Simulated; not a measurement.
Runs of the program on LaTe. It takes space group Fm-3m (No. 225, cubic). The conventional cell has a = 6.436 Å, b = 6.436 Å, c = 6.436 Å, α = 90.00°, β = 90.00°, γ = 90.00°. La (site symmetry m-3m) has 6 Te at 3.22 Å as nearest neighbours. Te (site symmetry m-3m) has 6 La at 3.22 Å as nearest neighbours.

```tsv
task	level	cell	k mesh	cutoff (eV)	gap on the mesh (eV)	pressure (GPa)	relaxed volume (Å³/atom)
elastic constants	PBEsol	as given	5 × 5 × 5	176	none	-1.2	-
relaxation of cell and atoms	PBEsol+D4	relaxed	7 × 7 × 7	-	-	0.0	(a)
phonons	PBEsol	as given	5 × 5 × 5	176	none	-	-
relaxation of cell and atoms	BLYP+D4	relaxed	7 × 7 × 7	-	-	0.0	33.95
band structure	LDA	as given	7 × 7 × 7	163	-	-2.5	-
relaxation of cell and atoms	PBEsol	relaxed	7 × 7 × 7	-	-	0.0	(b)
elastic constants	LDA	as given	5 × 5 × 5	175	none	-2.6	-
```

Alike in all rows: potentials or basis all-electron LAPW, scalar-relativistic; no spin polarisation; smearing fermi-dirac 0.05 eV; basis error allowed 0.001 eV/atom.

Question: Fill in the values left out.

Answer: (a) 32.03; (b) 32.67.

Caveats: the k mesh is thin for a metal, which can move the energy by tens of meV per atom (some runs); a metal's response needs a denser mesh (some runs); elastic constants of metals need much finer meshes, so these are rough (some runs); spin-orbit coupling is left out, which moves the levels of the heavy elements (some runs).

A k mesh can miss the band edges, and the runs leave out spin-orbit coupling on La, Te.

A gap of «none» marks a metal or a gap under the smearing width.

Runs at the PBE level aren't shown here.

Wall times: LDA band structure (2 atoms), 4.8 s; PBEsol phonon run, 11 s; PBEsol cell relaxation (2 atoms), 12 s; BLYP+D4 cell relaxation (2 atoms), 18 s; LDA elastic-constant run (2 atoms), 21 s; PBEsol elastic-constant run (2 atoms), 22 s; PBEsol+D4 cell relaxation (2 atoms), 23 s. They ran on 2 threads of various Arm Neoverse and Intel Xeon processors. This isn't a like-for-like benchmark. The hosts were shared with other jobs. The program was a development build.
